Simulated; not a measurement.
# Settings compared: Ta2C

input.yaml:

```yaml
crystal:
  lattice:
    - [3.083561, 0.0, 0.0]
    - [-1.54178, 2.670444, 0.0]
    - [0.0, 0.0, 4.910823]
  atoms:
    - { symbol: Ta, position: [0.3333, 0.6667, 0.25201] }
    - { symbol: Ta, position: [0.6667, 0.3333, 0.74799] }
    - { symbol: C, position: [0.0, 0.0, 0.0] }
  symmetry: { tolerance: 0.0003 }
kpoints:
  mp_grid: { grid: [7, 7, 4], shift: [0, 0, 0] }
magnetization:
  spin_polarized: false
scf:
  occupations: { method: fermi_dirac }
hamiltonian:
  pseudopotentials: { kind: paw }
  xc: pbe
basis:
  ecutwfc: 420
output:
  forces: true
  stress: true
  eigenvalues: true
  write_density: true
  write_potential: true
  elf: true
  volumetric_format: npy
```

Launch command:

```bash
dft run input.yaml --threads 1 --pin off --max-ram 2560MiB --backend cpu --events-out ev --progress --plain --runs-dir out
```

Origin of the cell: a database entry, scaled a little.

The smearing width isn't typed, so it takes its default of 0.1 eV.

Output of this run (shortened):

```
SCF iter   1: F=—  HF=-20117.258129 eV  Δρ=8.93e-3  dr2=3.25e-2
SCF iter   2: F=—  HF=-20117.251008 eV  Δρ=4.04e-3  dr2=5.46e-3
SCF iter   3: F=—  HF=-20117.249922 eV  Δρ=1.39e-3  dr2=7.92e-4
SCF iter   4: F=—  HF=-20117.249741 eV  Δρ=1.67e-4  dr2=1.24e-5
SCF iter   5: F=—  HF=-20117.249738 eV  Δρ=4.33e-5  dr2=6.25e-7
SCF iter   6: F=-20117.249737 eV  HF=-20117.249737 eV  Δρ=6.57e-6  dr2=1.63e-8
SCF 1 converged in 6 iterations: F = -20117.249737 eV  dr2 = 1.63e-8
SCF converged after 6 iterations
Free energy (F): -20117.249737 eV
Harris-Foulkes:  -20117.249737 eV  (|F-HF|=7.02e-9)
Internal energy: -20117.222231 eV  (E = F + TS)
E sigma→0 (E₀):  -20117.235984 eV
Entropy (-TS):   -0.027507 eV (-9.169 meV/atom)
Fermi energy:    18.914438 eV
--- Per-component energies (eV) ---
  E_band       = -177.478600
  E_kinetic    = 824.687048
  E_local      = -1163.568378  (includes V_loc(G=0)·N_el)
  E_nonlocal   = 55.481691
  E_hartree    = 405.076971
  E_xc         = -487.454399
  E_vxc        = -470.909001  (∫ρ·V_xc dr)
  E_paw        = -16892.803872  (= ΣΔE_a)
  E_vpaw       = -233.322555  (= ΣTr[D̂ρ^β])
  E_aug_tail   = 0.000277  (compensation charges beyond the density's cutoff)
  E_ewald      = -2858.641569
  E_smearing   = -0.027507  (= −TS)
  Σ components = -20117.249737   (vs F -20117.249737, Δ=0.00e0)
--- Forces (eV/Å), atoms counted from 1 ---
  atom   1  Ta    -0.000000     0.000000     0.573723
  atom   2  Ta     0.000000    -0.000000    -0.573723
  atom   3  C      0.000000    -0.000000     0.000000
  max |Σ_I F_I| component: 1.11e-16 eV/Å
--- Stress (GPa, compression-positive) ---
       10.750825       0.000000      -0.000000
        0.000000      10.750825      -0.000000
       -0.000000      -0.000000      10.600382
  P = ⅓ Tr σ = 10.7007 GPa (107.007 kbar)
```

The same input was run again with these changes:

1. `hamiltonian.pseudopotentials` { kind: paw } → { kind: nc, accuracy: standard }
2. `scf.algorithm` default → direct_min
3. `basis.ecutwfc` 420 → "33.1 Ry"
4. `scf.lower_state_search` default → light

```
 run        end  SCF iterations  P (GPa)  max force component (eV/Å)  moment (μB)  ΔE(σ→0) (meV/atom)
base  converged               6    10.70                       0.574            –                   0
   1  converged               7    12.73                       0.745            –                   –
   2  converged               5    10.70                       0.574            –                0.00
   3  converged               6    10.69                       0.573            –               -1.06
   4  converged               6    10.70                       0.574            –                0.00
```

Energies are compared only where functional, datasets, charge and starting cell are the same.

Caveats of the base run: no moments, though an odd count or open d shells may carry them; no spin-orbit coupling, though heavy elements are present; the k mesh is coarse if the cell is a metal.

Run 1: the cutoff lies below the datasets' advice.

Time of the base run: 1.4 s on 1 thread of Intel(R) Xeon(R) Platinum 8488C (Sapphire Rapids), on a shared host, peak memory 0.36 GiB, from the program's own first density.
